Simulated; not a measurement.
The cell is COD entry 5000222, as deposited and not checked against the literature; nothing was relaxed. The listed cell was then made from it by scaling, straining or moving an atom.

CaF₂: DFT, PBE, all-electron LAPW, scalar-relativistic. What sets it apart from a plain run of this crystal: equal xy, yz and zx engineering shear strains of +1 %.

Command: `dft run input.yaml --threads 1 --pin off --max-ram 4096MiB --backend cpu --events-out ev --progress --plain --runs-dir out` The run took 8.9 s on 1 thread of Intel(R) Xeon(R) 6975P-C (Granite Rapids), on a shared host, peak memory 0.39 GiB.

```yaml
crystal:
  lattice:
    - [0.0273125, 2.74490625, 2.74490625]
    - [2.74490625, 0.0273125, 2.74490625]
    - [2.74490625, 2.74490625, 0.0273125]
  atoms:
    - { symbol: Ca, position: [0.0, 0.0, 0.0] }
    - { symbol: F, position: [0.25, 0.25, 0.25] }
    - { symbol: F, position: [0.75, 0.75, 0.75] }
kpoints:
  mp_grid: { grid: [8, 8, 8] }
  band_path:
    path:
      - [0.0, 0.0, 0.0]
      - [0.5, 0.5, 0.5]
      - [0.247543133, 0.5, 0.752456867]
      - [-0.247543133, 0.247543133, 0.5]
      - [0.0, 0.0, 0.5]
      - [0.0, 0.0, 0.0]
      - [-0.3737715665, 0.0, 0.3737715665]
      - [0.0, 0.3737715665, 0.6262284335]
      - [0.0, 0.5, 0.5]
    npoints: 5
scf:
  occupations: { method: fermi_dirac, width: 0.02 }
hamiltonian:
  xc: pbe
  pseudopotentials: { kind: all_electron, lapw: { basis_error: 0.001 } }
output:
  forces: true
  stress: true
  eigenvalues: true
```

Output (standing set-up lines are left out):

```
LAPW: plane waves up to 8.277 Å⁻¹, error target 1.0e-3 eV per atom; small_component_spin mean_spin; F in spheres of 1.156 Å, 7 of its electrons in bands, Dirac shells []; Ca in spheres of 1.202 Å, 18 of its electrons in bands, Dirac shells []
Crystal: 3 atoms, lattice volume = 40.746 Å³
Basis set: ecut = 261.0379533608547 eV, 399 PW (Γ), exchange–correlation at level 2
Symmetry: 12 space group operations
Space group: R-3m (ITA 166), of the structure as read, at distance tolerance 3.4e-5 Å
k-points: 65 of 512
iter 1 solved again at ethr=3.49e-3 eV; its pass at ethr=1.00e-1 eV (dr2=1.12e0 eV) is discarded
SCF iter   1: F=—  HF=-23959.496728 eV  |F-HF|=—  |Δ(HF+E_count)|=         —  Δρ=4.80e-2  dr2=1.12e0  ethr=3.49e-3  ⟨swp⟩=2.0  Hψ=8404  notcnv=0
preconditioner: auto → none  [insulator: Δε(μ)=8.936 eV  Ē_g=19.746 eV  σ=0.020 eV  W_gap=1.00  n_scr=14 (ndim 8)  ℏωp=27.3 eV  f_vac=0.000  D(μ)=0.00/eV (n_scr^D=0)  ε∞_Penn≈2.9]
iter 2 solved again at ethr=1.57e-4 eV; its pass at ethr=3.49e-3 eV (dr2=5.03e-2 eV) is discarded
SCF iter   2: F=—  HF=-23958.483942 eV  |F-HF|=—  |Δ(HF+E_count)|=    1.01e0  Δρ=8.82e-3  dr2=5.03e-2  ethr=1.57e-4  ⟨swp⟩=2.0  Hψ=7468  notcnv=0
SCF iter   3: F=—  HF=-23958.237262 eV  |F-HF|=—  |Δ(HF+E_count)|=   2.47e-1  Δρ=1.05e-2  dr2=5.88e-2  ethr=1.57e-4  ⟨swp⟩=3.0  Hψ=4865  notcnv=0
SCF iter   4: F=—  HF=-23958.255044 eV  |F-HF|=—  |Δ(HF+E_count)|=   1.78e-2  Δρ=9.61e-4  dr2=6.38e-4  ethr=1.57e-4  ⟨swp⟩=3.0  Hψ=4438  notcnv=0
SCF iter   5: F=—  HF=-23958.255425 eV  |F-HF|=—  |Δ(HF+E_count)|=   3.81e-4  Δρ=3.06e-4  dr2=6.12e-5  ethr=1.99e-6  ⟨swp⟩=3.0  Hψ=4356  notcnv=0
SCF iter   6: F=—  HF=-23958.255458 eV  |F-HF|=—  |Δ(HF+E_count)|=   3.32e-5  Δρ=1.35e-4  dr2=9.99e-6  ethr=1.91e-7  ⟨swp⟩=3.0  Hψ=4383  notcnv=0
SCF iter   7: F=—  HF=-23958.255494 eV  |F-HF|=—  |Δ(HF+E_count)|=   3.65e-5  Δρ=3.85e-5  dr2=8.15e-7  ethr=3.12e-8  ⟨swp⟩=2.0  Hψ=3965  notcnv=0
SCF iter   8: F=-23958.255494 eV  HF=-23958.255494 eV  |F-HF|=2.33e-8  |Δ(HF+E_count)|=   7.55e-7  Δρ=4.40e-6  dr2=1.06e-8  ethr=2.55e-9  ⟨swp⟩=2.0  Hψ=3965  notcnv=0
SCF 1 converged in 8 iterations: F = -23958.255494 eV  dr2 = 1.06e-8
NSCF: frozen V_eff on 41 k-points
SCF converged after 8 iterations
Free energy (F): -23958.255494 eV
Harris-Foulkes:  -23958.255494 eV  (|F-HF|=2.33e-8)
Internal energy: -23958.255494 eV  (E = F + TS)
E sigma→0 (E₀):  -23958.255494 eV
Fermi energy:    7.297500 eV
--- Per-component energies (eV) ---
  E_band       = -2895.947182
  E_kinetic    = 24099.301029
  E_xc         = -1554.006054
  E_electrostatic = -46503.550469  (all electrons and nuclei)
  E_smearing   = -0.000000  (= −TS)
  E_closure    = 0.000000  (closes the sum)
  E_atoms      = -23940.924683  (free atoms, spherical and without spin; not in F)
  Σ components = -23958.255494   (vs F -23958.255494, Δ=0.00e0)
  Basis errors (estimates in eV, not in F): energy 4.0e-4 per atom: plane waves 3.7e-4 (2.1e-4 summed), levels above the bands 5.0e-157, relativity 1.4e-8, radial functions 3.2e-5, core shells 6.6e-9; eigenvalues (radial functions only) 3.9e-6; not estimated: angular momenta, meshes, grids; target (lapw.basis_error) 1.0e-3; muffin-tin radii F 1.156 Å, Ca 1.202 Å
--- Forces (eV/Å), atoms counted from 1 ---
  atom   1  Ca     0.00000000    -0.00000000     0.00000000
  atom   2  F     -0.02322804    -0.02322804    -0.02322804
  atom   3  F      0.02322804     0.02322804     0.02322804
  max |Σ_I F_I| component: 6.94e-18 eV/Å
--- Stress (GPa, compression-positive) ---
        2.183502      -0.363650      -0.363650
       -0.363650       2.183502      -0.363650
       -0.363650      -0.363650       2.183502
  P = ⅓ Tr σ = 2.1835 GPa (21.835 kbar)
--- Band table (eV; the first three rows and the last of 65) ---
  k-point 0: bands = ["-399.3456", "-319.7026", "-319.7008", "-319.7008", "-32.3999", "-16.2896", "-15.5234", "-13.3349", "-13.3335", "-13.3335", "1.5226", "1.5386", "1.5386", "3.3754", "3.3754", "3.3900", "10.9275", "12.8061", "12.8061", "14.7979"]
  k-point 1: bands = ["-399.3456", "-319.7026", "-319.7008", "-319.7008", "-32.3949", "-16.3312", "-15.5612", "-13.3411", "-13.3401", "-13.2650", "1.5953", "1.6087", "1.6648", "3.1956", "3.3049", "3.3156", "11.3275", "12.8335", "12.8439", "14.7206"]
  k-point 2: bands = ["-399.3456", "-319.7026", "-319.7008", "-319.7008", "-32.3829", "-16.4012", "-15.6871", "-13.3562", "-13.3558", "-13.0916", "1.7826", "1.7922", "1.9668", "2.8161", "3.1259", "3.1291", "12.2282", "12.8995", "12.9336", "14.5040"]
  k-point 64: bands = ["-399.3456", "-319.7026", "-319.7008", "-319.7008", "-32.3687", "-16.4030", "-15.9431", "-13.3720", "-13.3720", "-12.8541", "2.1220", "2.1220", "2.3610", "2.3874", "2.8072", "2.8072", "13.0136", "13.0136", "13.3674", "14.3466"]
```
